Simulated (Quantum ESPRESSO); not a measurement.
# TiSeS in Quantum ESPRESSO: settings compared, part 3 of 3

Quantum ESPRESSO 7.5.

## Step 5: Work function, RPBE

Input file pw.in:

```
&CONTROL
  calculation = 'scf'
  prefix = 'pwscf'
  outdir = './tmp'
  pseudo_dir = './pseudo'
  tprnfor = .true.
  disk_io = 'low'
  tefield = .true.
  dipfield = .true.
/
&SYSTEM
  ibrav = 0
  celldm(1) = 8
  nat = 6
  ntyp = 3
  ecutwfc = 70
  nbnd = 33
  input_dft = 'rpbe'
  occupations = 'smearing'
  smearing = 'fd'
  degauss = 0.00367493
  edir = 3
  emaxpos = 0.9792
  eopreg = 0.0415
  eamp = 0
/
&ELECTRONS
  conv_thr = 6d-09
  electron_maxstep = 150
  mixing_beta = 0.3
  mixing_mode = 'local-TF'
/
ATOMIC_SPECIES
S     32.0600 S_ONCV_PBE-1.2.upf
Ti    47.8670 Ti_ONCV_PBE-1.2.upf
Se    78.9710 Se_ONCV_PBE-1.2.upf
CELL_PARAMETERS alat
  0.8239838915047   0.0000000000000   0.0000000000000
 -0.4119919457680   0.7135909823476   0.0000000000000
  0.0000000000000   0.0000000000000   5.6933203013439
ATOMIC_POSITIONS crystal
S      0.0000000000    0.0000000000    0.3111748765
Ti     0.3333333300    0.6666666600    0.3663613923
Se     0.6666666700    0.3333333400    0.4323384535
S      0.0000000000    0.0000000000    0.5676615465
Ti     0.3333333300    0.6666666600    0.6228480622
Se     0.6666666700    0.3333333400    0.6888251235
K_POINTS automatic
9 9 1 0 0 0
```

Input file pp_density.in:

```
&INPUTPP
  prefix = 'pwscf'
  outdir = './tmp'
  filplot = 'density.dat'
  plot_num = 0
/
&PLOT
  nfile = 1
  filepp(1) = 'density.dat'
  iflag = 3
  output_format = 6
  fileout = 'density.cube'
/
```

Input file pp_potential.in:

```
&INPUTPP
  prefix = 'pwscf'
  outdir = './tmp'
  filplot = 'potential.dat'
  plot_num = 11
/
&PLOT
  nfile = 1
  filepp(1) = 'potential.dat'
  iflag = 3
  output_format = 6
  fileout = 'potential.cube'
/
```

Input file pp_elf.in:

```
&INPUTPP
  prefix = 'pwscf'
  outdir = './tmp'
  filplot = 'elf.dat'
  plot_num = 8
/
&PLOT
  nfile = 1
  filepp(1) = 'elf.dat'
  iflag = 3
  output_format = 6
  fileout = 'elf.cube'
/
```

Potentials or basis: SG15 PBE 1.2.

The run is started by

```
$ OMP_NUM_THREADS=1 mpirun -n 2 pw.x -nk 2 -in pw.in > pw.out
$ OMP_NUM_THREADS=1 mpirun -n 1 pp.x -in pp_density.in > pp_density.out
$ OMP_NUM_THREADS=1 mpirun -n 1 pp.x -in pp_potential.in > pp_potential.out
$ OMP_NUM_THREADS=1 mpirun -n 1 pp.x -in pp_elf.in > pp_elf.out
```

pw.out:

```text
This program is part of the open-source Quantum ESPRESSO suite
     for quantum simulation of materials; please cite
         "P. Giannozzi et al., J. Phys.:Condens. Matter 21 395502 (2009);
         "P. Giannozzi et al., J. Phys.:Condens. Matter 29 465901 (2017);
         "P. Giannozzi et al., J. Chem. Phys. 152 154105 (2020);
     in publications or presentations arising from this work. More details at

     Presently no symmetry can be used with electric field

     IMPORTANT: XC functional enforced from input :
     Exchange-correlation= RPBE
                           (   1   4  44   4   0   0   0)
     Any further DFT definition will be discarded
     Please, verify this is what you really want

     K-points division:     npool     =       2
     Subspace diagonalization in iterative solution of the eigenvalue problem:
     a serial algorithm will be used

     G-vector sticks info
     --------------------
     sticks:   dense  smooth     PW     G-vecs:    dense   smooth      PW
     Sum         847     847    253               135933   135933   22705

     Using Slab Decomposition

     bravais-lattice index     =            0
     lattice parameter (alat)  =       8.0000  a.u.
     unit-cell volume          =    1713.9717 (a.u.)^3
     number of atoms/cell      =            6
     number of atomic types    =            3
     number of electrons       =        48.00
     number of Kohn-Sham states=           33
     kinetic-energy cutoff     =      70.0000  Ry
     charge density cutoff     =     280.0000  Ry
     scf convergence threshold =      6.0E-09
     mixing beta               =       0.3000
     number of iterations used =            8  local-TF  mixing
     Exchange-correlation= RPBE
                           (   1   4  44   4   0   0   0)

     celldm(1)=   8.000000  celldm(2)=   0.000000  celldm(3)=   0.000000
     celldm(4)=   0.000000  celldm(5)=   0.000000  celldm(6)=   0.000000

     crystal axes: (cart. coord. in units of alat)
               a(1) = (   0.823984   0.000000   0.000000 )
               a(2) = (  -0.411992   0.713591   0.000000 )
               a(3) = (   0.000000   0.000000   5.693320 )

     reciprocal axes: (cart. coord. in units 2 pi/alat)
               b(1) = (  1.213616  0.700682 -0.000000 )
               b(2) = (  0.000000  1.401363  0.000000 )
               b(3) = (  0.000000 -0.000000  0.175644 )

[... 43 lines left out ...]
     site n.     atom                  positions (alat units)
         1        S      tau(   1) = (   0.0000000   0.0000000   1.7716182  )
         2        Ti     tau(   2) = (  -0.0000000   0.4757273   2.0858128  )
         3        Se     tau(   3) = (   0.4119919   0.2378637   2.4614413  )
         4        S      tau(   4) = (   0.0000000   0.0000000   3.2318790  )
         5        Ti     tau(   5) = (  -0.0000000   0.4757273   3.5460735  )
         6        Se     tau(   6) = (   0.4119919   0.2378637   3.9217021  )

     number of k points=    41  Fermi-Dirac smearing, width (Ry)=  0.0037
                       cart. coord. in units 2pi/alat
        k(    1) = (   0.0000000   0.0000000   0.0000000), wk =   0.0246914
        k(    2) = (   0.0000000   0.1557070   0.0000000), wk =   0.0493827
        k(    3) = (   0.0000000   0.3114140   0.0000000), wk =   0.0493827
        k(    4) = (   0.0000000   0.4671210   0.0000000), wk =   0.0493827
        k(    5) = (   0.0000000   0.6228280   0.0000000), wk =   0.0493827
        k(    6) = (   0.1348462   0.0778535   0.0000000), wk =   0.0493827
[... 33 lines left out ...]
        k(   40) = (   0.5393849   0.0000000   0.0000000), wk =   0.0493827
        k(   41) = (   0.5393849   0.1557070   0.0000000), wk =   0.0493827

     Dense  grid:   135933 G-vectors     FFT dimensions: (  36,  36, 243)

     Initial potential from superposition of free atoms

     starting charge      47.7240, renormalised to      48.0000

     negative rho (up, down):  4.211E-04 0.000E+00

     Adding external electric field

     Computed dipole along edir(3) :
        Dipole                0.0221 Ry au,          0.0561 Debye
        Dipole field          0.0002 Ry au,

        Potential amp.       -0.0141 Ry
        Total length         43.6564 bohr

     Starting wfcs are random

     Self-consistent Calculation

     iteration #  1     ecut=    70.00 Ry     beta= 0.30
     Davidson diagonalization with overlap
     ethr =  1.00E-02,  avg # of iterations = 15.4

     negative rho (up, down):  4.213E-05 0.000E+00
[... 363 lines left out ...]
        Potential amp.       -0.0078 Ry
        Total length         43.6564 bohr

     End of self-consistent calculation

          k = 0.0000 0.0000 0.0000 ( 16975 PWs)   bands (ev):

   -56.7352 -56.7301 -32.9532 -32.9450 -32.9326 -32.9326 -32.9302 -32.9302
   -12.7000 -12.6053 -11.6139 -11.4751  -3.7932  -3.3023  -1.7378  -1.7378
    -1.7181  -1.7181  -0.7651   0.0665   1.2688   1.2688   1.3122   1.3122
     1.4656   1.4656   1.4693   1.4693   2.0438   2.2608   4.5432   4.5433
     4.6188
[... 315 lines left out ...]
   -56.7271 -56.7219 -33.0197 -33.0174 -32.9598 -32.9574 -32.9341 -32.9259
   -11.4453 -11.3826 -11.1619 -11.1130  -3.6803  -3.6116  -3.0725  -2.8850
    -2.0566  -1.8207  -1.8070  -1.7184  -0.8794  -0.7425  -0.7062  -0.5450
     1.5127   1.6135   2.4033   2.4462   2.6674   2.7249   3.9491   4.0640
     4.5157

     the Fermi energy is     1.1041 ev

!    total energy              =    -310.19205675 Ry
     estimated scf accuracy    <          5.0E-09 Ry
     smearing contrib. (-TS)   =      -0.00081610 Ry
     internal energy E=F+TS    =    -310.19124065 Ry

     The total energy is F=E-TS. E is the sum of the following terms:
     one-electron contribution =   -1788.43190460 Ry
     hartree contribution      =     896.31150624 Ry
     xc contribution           =     -46.12381596 Ry
     ewald contribution        =     628.05297257 Ry
     electric field correction =       0.00000109 Ry

     convergence has been achieved in  22 iterations

     Forces acting on atoms (cartesian axes, Ry/au):

     atom    1 type  1   force =    -0.00000026    0.00000011   -0.01208039
     atom    2 type  2   force =     0.00000002   -0.00000004   -0.00542824
     atom    3 type  3   force =    -0.00000002    0.00000007    0.01180264
     atom    4 type  1   force =     0.00000011   -0.00000016   -0.00701244
     atom    5 type  2   force =     0.00000006    0.00000005   -0.00563281
     atom    6 type  3   force =     0.00000010   -0.00000003    0.01835124

     Total force =     0.027062     Total SCF correction =     0.000314

=------------------------------------------------------------------------------=
   JOB DONE.
=------------------------------------------------------------------------------=
```

pp_density.out:

```text
This program is part of the open-source Quantum ESPRESSO suite
     for quantum simulation of materials; please cite
         "P. Giannozzi et al., J. Phys.:Condens. Matter 21 395502 (2009);
         "P. Giannozzi et al., J. Phys.:Condens. Matter 29 465901 (2017);
         "P. Giannozzi et al., J. Chem. Phys. 152 154105 (2020);
     in publications or presentations arising from this work. More details at

     IMPORTANT: XC functional enforced from input :
     Exchange-correlation= RPBE
                           (   1   4  44   4   0   0   0)
     Any further DFT definition will be discarded
     Please, verify this is what you really want

     G-vector sticks info
     --------------------
     sticks:   dense  smooth     PW     G-vecs:    dense   smooth      PW
     Sum         847     847    253               135933   135933   22705

     Using Slab Decomposition

     Adding external electric field

     Computed dipole along edir(3) :
        Dipole                0.0122 Ry au,          0.0309 Debye
        Dipole field          0.0001 Ry au,

        Potential amp.       -0.0078 Ry
        Total length         43.6564 bohr

     Calling punch_plot, plot_num =   0
     Writing data to file  density.dat
     Reading data from file  density.dat

     Writing data to be plotted to file density.cube
     Plot Type: 3D                     Output format: Gaussian cube

=------------------------------------------------------------------------------=
   JOB DONE.
=------------------------------------------------------------------------------=
```

pp_potential.out:

```text
This program is part of the open-source Quantum ESPRESSO suite
     for quantum simulation of materials; please cite
         "P. Giannozzi et al., J. Phys.:Condens. Matter 21 395502 (2009);
         "P. Giannozzi et al., J. Phys.:Condens. Matter 29 465901 (2017);
         "P. Giannozzi et al., J. Chem. Phys. 152 154105 (2020);
     in publications or presentations arising from this work. More details at

[... 33 lines left out ...]
     Writing data to file  potential.dat
     Reading data from file  potential.dat

     Writing data to be plotted to file potential.cube
     Plot Type: 3D                     Output format: Gaussian cube

=------------------------------------------------------------------------------=
   JOB DONE.
=------------------------------------------------------------------------------=
```

Wall time 6.4 min (2 MPI ranks of Arm Neoverse V2, shared host); peak memory 0.78 GiB.

Results:

```
Free energy                     : -4220.3779 eV
Largest force                   : 0.472 eV/Å
Band gap on the k mesh          : none (metal or under the smearing width)
Dipole across the slab          : 0.03 D
Work function of the upper face : 5.32 eV
Work function of the lower face : 5.43 eV
```

Forces in eV/Å, atoms in the order of the input:
```
S    0.000  0.000 -0.311
Ti   0.000  0.000 -0.140
Se   0.000  0.000  0.303
S    0.000  0.000 -0.180
Ti   0.000  0.000 -0.145
Se   0.000  0.000  0.472
```

Caveat: the potentials were made for another functional, which shifts forces and pressure.

## Step 6: Summary

| level | form of the LDA correlation | gap on the mesh (eV) | largest force (eV/Å) | work function (eV) |
| --- | --- | --- | --- | --- |
| LDA | PZ81 | none | 0.31 | 5.61 |
| PBEsol | - | none | 0.23 | 5.44 |
| PBE | - | none | 0.32 | 5.41 |
| RPBE | - | none | 0.47 | 5.32 |

Alike in all rows: task work function; potentials or basis SG15 PBE 1.2; no spin polarisation; cell as given; k mesh 9 × 9 × 1; cutoff (eV) 952; smearing fermi-dirac 0.05 eV.

Every run on the cell as given and a fine mesh finds a metal.

Caveats: the potentials were made for another functional, which shifts forces and pressure (some runs).

Absolute energies hang on the potentials; compare differences alone.
